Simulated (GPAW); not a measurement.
# Al (Im-3m) in GPAW: further runs, part 2 of 2

GPAW 26.7.0. Earlier steps stand in the parts before.

### 3 Relaxation of cell and atoms, PBEsol, target pressure 30 GPa, at which the enthalpy is minimised

Contents of run.py:

```python
from ase import Atoms
from ase.filters import FrechetCellFilter
from ase.io import write
from ase.optimize import BFGS
from ase.units import GPa
from gpaw import GPAW, PW, setup_paths

setup_paths.insert(0, '.')

atoms = Atoms(['Al'],
              cell=[[-1.59121869, 1.59121869, 1.59121869],
                    [1.59121869, -1.59121869, 1.59121869],
                    [1.59121869, 1.59121869, -1.59121869]],
              scaled_positions=[[0.0, 0.0, 0.0]],
              pbc=True)

calc = GPAW(mode=PW(600),
            xc='PBEsol',
            kpts={'size': (12, 12, 12), 'gamma': True},
            occupations={'name': 'fermi-dirac', 'width': 0.05},
            nbands=7,
            convergence={'density': 1e-05, 'forces': 0.0001},
            maxiter=150,
            txt='gpaw.txt')
atoms.calc = calc
opt = BFGS(FrechetCellFilter(atoms, scalar_pressure=30 * GPa), trajectory='relax.traj', logfile='-')
done = opt.run(fmax=0.02, steps=60)
calc.write('gs.gpw')
write('result.traj', atoms)
print('Converged:', done)
print('Cell:', atoms.cell.cellpar().round(4))
print('Volume:', round(atoms.get_volume(), 4))
print(atoms.get_scaled_positions().round(5))
```

Potentials or basis: PAW data sets generated in the run's folder for this functional, pw.

On the command line:

```bash
$ gpaw-setup -f PBEsol Al
$ OMP_NUM_THREADS=1 python run.py
```

gpaw.txt:

```text
__  _  _
 | _ |_)|_||  |
 |__||  | ||/\| - 26.7.0

Input parameters:
  mode=PW(ecut=600.0),
  convergence={'density': 1e-05, 'forces': 0.0001},
  kpts=MonkhorstPack(size=(12, 12, 12), gamma=True),
  maxiter=150,
  nbands=7,
  occupations=Occupations(name='fermi-dirac', width=0.05),
  xc=XC(name='PBEsol')

Diagonalizing LCAO Hamiltonian
Converting LCAO to pw mode

       Al

Atoms  # Å, Bohr magnetons
|   | symbol |        x |        y |        z |    initial magnetic moments |
|---|--------|----------|----------|----------|-----------------------------|
| 0 |     Al | 0.000000 | 0.000000 | 0.000000 | ( 0.0000,  0.0000,  0.0000) |

Unit cell  # Å
| periodic |         x |         y |         z |  lengths |     angles |
|----------|-----------|-----------|-----------|----------|------------|
|      yes | -1.591219 |  1.591219 |  1.591219 | 2.756072 | 109.471221 |
|      yes |  1.591219 | -1.591219 |  1.591219 | 2.756072 | 109.471221 |
|      yes |  1.591219 |  1.591219 | -1.591219 | 2.756072 | 109.471221 |

Number of symmetries: 48
Symmetry operations  # r_c * U_cc + t_c -> r_c
|    | kind |            matrix            |
|----|------|------------------------------|
|  0 |  σ   |  1, 1, 1,  0, 0,-1,  0,-1, 0 |
|  1 |  C4  |  1, 1, 1,  0, 0,-1, -1, 0, 0 |
|  2 |  C2  |  1, 1, 1,  0,-1, 0,  0, 0,-1 |
|  3 |  S6  |  1, 1, 1,  0,-1, 0, -1, 0, 0 |
|  4 |  S6  |  1, 1, 1, -1, 0, 0,  0, 0,-1 |
|  5 |  C4  |  1, 1, 1, -1, 0, 0,  0,-1, 0 |
|  6 |  E   |  1, 0, 0,  0, 1, 0,  0, 0, 1 |
|  7 |  σ   |  1, 0, 0,  0, 1, 0, -1,-1,-1 |
|  8 |  σ   |  1, 0, 0,  0, 0, 1,  0, 1, 0 |
[... 148 lines left out ...]
SCF iterations
|iter     | |      energy | eigst |  dens |force |
|---------|-|-------------|-------|-------|------|
|iter:   1| |   -3.983474 | -0.21 |       |      |
|iter:   2| |   -3.983153 | -3.38 | -1.00 |      |
|iter:   3| |   -3.978351 | -3.18 | -1.02 |      |
|iter:   4| |   -3.978569 | -3.89 | -1.60 |      |
|iter:   5| |   -3.978591c| -5.90 | -2.83 |      |
|iter:   6| |   -3.978595c| -6.48 | -3.24 |      |
|iter:   7| |   -3.978595c| -8.53c| -4.77 |      |
|iter:   8| |   -3.978595c| -9.21c| -5.24c|      |
|iter:   9| |   -3.978595c| -9.92c| -6.83c|-24.25c|

Converged in 9 steps
Energy contributions relative to reference atoms: (reference = -6590.127727)

Energy contributions:
  Kinetic:           5.407279
  Coulomb:          -3.153784
  Zero:             -0.007957
  External:          0.000000
  Xc:               -6.222073
  Entropy:          -0.004121
  Spinorbit:         0.000000
  ----------------------------
  Free energy:      -3.980655
  Extrapolated:     -3.978595
[... 18 lines left out ...]
Stress tensor  # eV/Ang^3
|         x |         y |         z |
|-----------|-----------|-----------|
| -0.015217 |  0.000000 | -0.000000 |
|  0.000000 | -0.015217 |  0.000000 |
| -0.000000 |  0.000000 | -0.015217 |

Forces  # eV/Ang
|        x |        y |       z |
|----------|----------|---------|
| -0.00000 | -0.00000 | 0.00000 |  # Al   0

Interpolating wave functions to new cell

       Al

Atoms  # Å, Bohr magnetons
|   | symbol |         x |         y |         z |    initial magnetic moments |
|---|--------|-----------|-----------|-----------|-----------------------------|
| 0 |     Al | -0.000000 | -0.000000 | -0.000000 | ( 0.0000,  0.0000,  0.0000) |

Unit cell  # Å
| periodic |         x |         y |         z |  lengths |     angles |
|----------|-----------|-----------|-----------|----------|------------|
|      yes | -1.529430 |  1.529430 |  1.529430 | 2.649051 | 109.471221 |
|      yes |  1.529430 | -1.529430 |  1.529430 | 2.649051 | 109.471221 |
|      yes |  1.529430 |  1.529430 | -1.529430 | 2.649051 | 109.471221 |

Number of symmetries: 48
Symmetry operations  # r_c * U_cc + t_c -> r_c
|    | kind |            matrix            |
|----|------|------------------------------|
|  0 |  σ   |  1, 1, 1,  0, 0,-1,  0,-1, 0 |
|  1 |  C4  |  1, 1, 1,  0, 0,-1, -1, 0, 0 |
|  2 |  C2  |  1, 1, 1,  0,-1, 0,  0, 0,-1 |
|  3 |  S6  |  1, 1, 1,  0,-1, 0, -1, 0, 0 |
|  4 |  S6  |  1, 1, 1, -1, 0, 0,  0, 0,-1 |
|  5 |  C4  |  1, 1, 1, -1, 0, 0,  0,-1, 0 |
|  6 |  E   |  1, 0, 0,  0, 1, 0,  0, 0, 1 |
|  7 |  σ   |  1, 0, 0,  0, 1, 0, -1,-1,-1 |
|  8 |  σ   |  1, 0, 0,  0, 0, 1,  0, 1, 0 |
[... 192 lines left out ...]
Stress tensor  # eV/Ang^3
|         x |         y |         z |
|-----------|-----------|-----------|
| -0.093962 |  0.000000 | -0.000000 |
|  0.000000 | -0.093962 |  0.000000 |
| -0.000000 |  0.000000 | -0.093962 |

Forces  # eV/Ang
|       x |        y |       z |
|---------|----------|---------|
| 0.00000 | -0.00000 | 0.00000 |  # Al   0

Interpolating wave functions to new cell

       Al

Atoms  # Å, Bohr magnetons
|   | symbol |         x |         y |         z |    initial magnetic moments |
|---|--------|-----------|-----------|-----------|-----------------------------|
| 0 |     Al | -0.000000 | -0.000000 | -0.000000 | ( 0.0000,  0.0000,  0.0000) |

Unit cell  # Å
| periodic |         x |         y |         z |  lengths |     angles |
|----------|-----------|-----------|-----------|----------|------------|
|      yes | -1.474199 |  1.474199 |  1.474199 | 2.553388 | 109.471221 |
|      yes |  1.474199 | -1.474199 |  1.474199 | 2.553388 | 109.471221 |
|      yes |  1.474199 |  1.474199 | -1.474199 | 2.553388 | 109.471221 |

Number of symmetries: 48
Symmetry operations  # r_c * U_cc + t_c -> r_c
|    | kind |            matrix            |
|----|------|------------------------------|
|  0 |  σ   |  1, 1, 1,  0, 0,-1,  0,-1, 0 |
|  1 |  C4  |  1, 1, 1,  0, 0,-1, -1, 0, 0 |
|  2 |  C2  |  1, 1, 1,  0,-1, 0,  0, 0,-1 |
|  3 |  S6  |  1, 1, 1,  0,-1, 0, -1, 0, 0 |
|  4 |  S6  |  1, 1, 1, -1, 0, 0,  0, 0,-1 |
|  5 |  C4  |  1, 1, 1, -1, 0, 0,  0,-1, 0 |
|  6 |  E   |  1, 0, 0,  0, 1, 0,  0, 0, 1 |
|  7 |  σ   |  1, 0, 0,  0, 1, 0, -1,-1,-1 |
|  8 |  σ   |  1, 0, 0,  0, 0, 1,  0, 1, 0 |
[... 192 lines left out ...]
Stress tensor  # eV/Ang^3
|         x |         y |         z |
|-----------|-----------|-----------|
| -0.205263 |  0.000000 |  0.000000 |
|  0.000000 | -0.205263 |  0.000000 |
|  0.000000 |  0.000000 | -0.205263 |

Forces  # eV/Ang
|       x |       y |       z |
|---------|---------|---------|
| 0.00000 | 0.00000 | 0.00000 |  # Al   0

Interpolating wave functions to new cell

       Al

Atoms  # Å, Bohr magnetons
|   | symbol |        x |         y |         z |    initial magnetic moments |
|---|--------|----------|-----------|-----------|-----------------------------|
| 0 |     Al | 0.000000 | -0.000000 | -0.000000 | ( 0.0000,  0.0000,  0.0000) |

Unit cell  # Å
| periodic |         x |         y |         z |  lengths |     angles |
|----------|-----------|-----------|-----------|----------|------------|
|      yes | -1.482217 |  1.482217 |  1.482217 | 2.567275 | 109.471221 |
|      yes |  1.482217 | -1.482217 |  1.482217 | 2.567275 | 109.471221 |
|      yes |  1.482217 |  1.482217 | -1.482217 | 2.567275 | 109.471221 |

Number of symmetries: 48
Symmetry operations  # r_c * U_cc + t_c -> r_c
|    | kind |            matrix            |
|----|------|------------------------------|
|  0 |  σ   |  1, 1, 1,  0, 0,-1,  0,-1, 0 |
|  1 |  C4  |  1, 1, 1,  0, 0,-1, -1, 0, 0 |
|  2 |  C2  |  1, 1, 1,  0,-1, 0,  0, 0,-1 |
|  3 |  S6  |  1, 1, 1,  0,-1, 0, -1, 0, 0 |
|  4 |  S6  |  1, 1, 1, -1, 0, 0,  0, 0,-1 |
|  5 |  C4  |  1, 1, 1, -1, 0, 0,  0,-1, 0 |
|  6 |  E   |  1, 0, 0,  0, 1, 0,  0, 0, 1 |
|  7 |  σ   |  1, 0, 0,  0, 1, 0, -1,-1,-1 |
|  8 |  σ   |  1, 0, 0,  0, 0, 1,  0, 1, 0 |
[... 192 lines left out ...]
Stress tensor  # eV/Ang^3
|         x |         y |         z |
|-----------|-----------|-----------|
| -0.186277 |  0.000000 |  0.000000 |
|  0.000000 | -0.186277 |  0.000000 |
|  0.000000 |  0.000000 | -0.186277 |

Forces  # eV/Ang
|        x |       y |       z |
|----------|---------|---------|
| -0.00000 | 0.00000 | 0.00000 |  # Al   0

# Writing to gs.gpw (mode='')
```

It took 8.7 s on 1 thread of AMD EPYC 9R45 (Zen 5), shared host; peak memory 0.15 GiB.

What came out:

* Free energy: -3.7130 eV
* Relaxed volume: 13.03 Å³/atom
* Relaxed cell: a = 2.567 Å, b = 2.567 Å, c = 2.567 Å, α = 109.47°, β = 109.47°, γ = 109.47°
* Space group after relaxing (to 0.05 Å): Im-3m (No. 229)
* Energy change on relaxing (the enthalpy is what falls): +267.5 meV/atom
* Ionic steps: 4
* Pressure after relaxing: 29.8 GPa
* Band gap on the k mesh: none (metal or under the smearing width)

The path:
```tsv
step	energy change (eV)	largest force (eV/Å)	pressure (GPa)	volume (Å³)
1	0.0000	0.0000	2.44	16.12
2	0.0913	0.0000	15.05	14.31
3	0.3086	0.0000	32.89	12.82
4	0.2675	0.0000	29.84	13.03
```

Final structure:
```cif
data_structure
_symmetry_space_group_name_H-M 'P 1'
_symmetry_Int_Tables_number 1
_cell_length_a 2.5673
_cell_length_b 2.5673
_cell_length_c 2.5673
_cell_angle_alpha 109.471
_cell_angle_beta 109.471
_cell_angle_gamma 109.471
_cell_volume 13.03
loop_
_atom_site_label
_atom_site_type_symbol
_atom_site_fract_x
_atom_site_fract_y
_atom_site_fract_z
_atom_site_occupancy
Al1 Al 0.00000 0.00000 0.00000 1
```

Caveat: the real-space grid changes only in steps as the cell moves; the volume moved by over 15 % at a fixed basis, so the end points are rough.

### 4 For comparison

An earlier run on the cell as given: functional PBEsol; potentials or basis PAW data sets generated in the run's folder for this functional; cutoff 600 eV; basis pw; k mesh 12 × 12 × 12; occupations fermi-dirac, width 0.05 eV; no spin polarisation.

- Pressure: 2.4 GPa
- Band gap on the k mesh: none (metal or under the smearing width)

### 5 The runs side by side

| task | cell | optimizer | fmax | max steps | target pressure | convergence | gap on the mesh (eV) | pressure (GPa) |
| --- | --- | --- | --- | --- | --- | --- | --- | --- |
| relaxation of cell and atoms | relaxed to 20 GPa | BFGS | 0.02 eV/Å | 60 | 20 GPa | density=1e-05 forces=0.0001 | none | 19.9 |
| relaxation of cell and atoms | relaxed to 30 GPa | BFGS | 0.02 eV/Å | 60 | 30 GPa | density=1e-05 forces=0.0001 | none | 29.8 |
| single point | as given | - | - | - | - | - | none | 2.4 |

Alike in all rows: level PBEsol; potentials or basis PAW data sets generated in the run's folder for this functional, pw; no spin polarisation; k mesh 12 × 12 × 12; cutoff (eV) 600; smearing fermi-dirac 0.05 eV.

Caveats: the real-space grid changes only in steps as the cell moves (some runs); the volume moved by over 15 % at a fixed basis, so the end points are rough (some runs).

Total energies depend on the potentials used, so only differences within one code and one set of settings carry meaning.
